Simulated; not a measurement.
ZrSnTe:

```
Te Sn Zr
1.0
     4.09708    0.00000    0.00000
     0.00000    4.09708    0.00000
     0.00000    0.00000    8.78584
Te Sn Zr
2 2 2
Direct
  0.00000 0.50000 0.38059
  0.50000 0.00000 0.61941
  0.50000 0.50000 0.00000
  0.00000 0.00000 0.00000
  0.00000 0.50000 0.73643
  0.50000 0.00000 0.26357
```

The cell comes from a database or a generator and needn't be the stable form of this composition.

Base run:

```yaml
Program: an electronic-structure code
Functional: LDA
Potentials_or_basis: built-in PAW
Cutoff: "420 eV (not typed: the program's choice for these potentials)"
k_mesh: 5 × 5 × 3
Occupations: fermi-dirac, width 0.05 eV
Spin: no spin polarisation
```

Its results: band gap on the k mesh none (metal or under the smearing width); pressure -5.2 GPa; largest force 0.078 eV/Å.

After a change of settings the same cell gave: band gap on the k mesh none (metal or under the smearing width); pressure 0.4 GPa; largest force 0.106 eV/Å. Which change was it?
A. functional from LDA to BLYP
B. functional from LDA to PBE
C. functional from LDA to RPBE
D. functional from LDA to PBEsol

B.

PBE binds less tightly than LDA, so the same cell stands under more pressure.

Caveats: spin-orbit coupling is left out, which moves the levels of the heavy elements; the PAW data sets come from PBE, with cores solved anew for the run's functional, which leaves a small shift of forces and pressure (some runs).

Run times: 7 timed runs behind this (inputs of 6 atoms) took 17 to 31 s of wall time each (median 17 s), on 2 threads of Arm Neoverse V1. For example: PBE band structure, 17 s; RPBE band structure, 17 s; BLYP band structure, 17 s; PBEsol band structure, 17 s; LDA band structure, 28 s. The times give a sense of scale, and aren't a controlled comparison. The hosts were shared, so the times are rough. The program was a development build.
